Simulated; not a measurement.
FeSi2 (Linzhiite):

```xyz
3
Lattice="2.6840 0.0000 0.0000 0.0000 2.6840 0.0000 0.0000 0.0000 5.1280" Properties=species:S:1:pos:R:3 pbc="T T T"
Fe    0.0000    0.0000    0.0000
Si    1.3420    1.3420    3.7434
Si    1.3420    1.3420    1.3846
```

```yaml
Program: an electronic-structure code
Task: relaxation of cell and atoms
Functional: PBE
Dispersion: D4
Potentials_or_basis: built-in PAW
Cutoff: "420 eV (not typed: the program's choice for these potentials)"
k_mesh: 10 × 10 × 5
Occupations: fermi-dirac, width 0.05 eV
Spin: collinear spin, ferromagnetic start
Starting_moments: "[3.0, 0.0, 0.0] μB"
```

At the start: volume 12.31 Å³/atom.

**Question.** How do energy, volume and symmetry change on relaxing?

**Answer.** It ends after 4 steps and the volume is 12.16 Å³/atom (-1.2 %); space group P4/mmm (No. 123, to 0.05 Å); moment 0.07 μB per cell.

Step by step:
```csv
step,energy change (eV),largest force (eV/Å),volume (Å³)
1,0.0000,0.4673,36.94
2,-0.0107,0.0609,36.55
3,-0.0110,0.0087,36.49
4,-0.0108,0.0088,36.49
```

Final structure:
```cif
data_structure
_symmetry_space_group_name_H-M 'P 1'
_symmetry_Int_Tables_number 1
_cell_length_a 2.6751
_cell_length_b 2.6751
_cell_length_c 5.0987
_cell_angle_alpha 90.000
_cell_angle_beta 90.000
_cell_angle_gamma 90.000
_cell_volume 36.49
loop_
_atom_site_label
_atom_site_type_symbol
_atom_site_fract_x
_atom_site_fract_y
_atom_site_fract_z
_atom_site_occupancy
Fe1 Fe 0.00000 0.00000 0.00000 1
Si1 Si 0.50000 0.50000 0.72687 1
Si2 Si 0.50000 0.50000 0.27313 1
```

Caveat: the plane-wave basis is chosen anew once the cell has moved, so the energies of steps on either side of that aren't comparable; pairwise dispersion overbinds metals, which lowers pressure and volume; the starting moments weren't kept.

Cost: a run of the PBE+D4 cell relaxation behind this (3 atoms in its input) needed 25 s of wall time on one thread of Intel Xeon at 2.3 GHz, with a peak memory of 0.41 GiB. Launch command: `dft run input.yaml --threads 1 --pin off --max-ram 3584MiB --backend cpu --events-out ev --progress --plain --runs-dir out`. The host was shared, so the time is rough. The program was a development build.
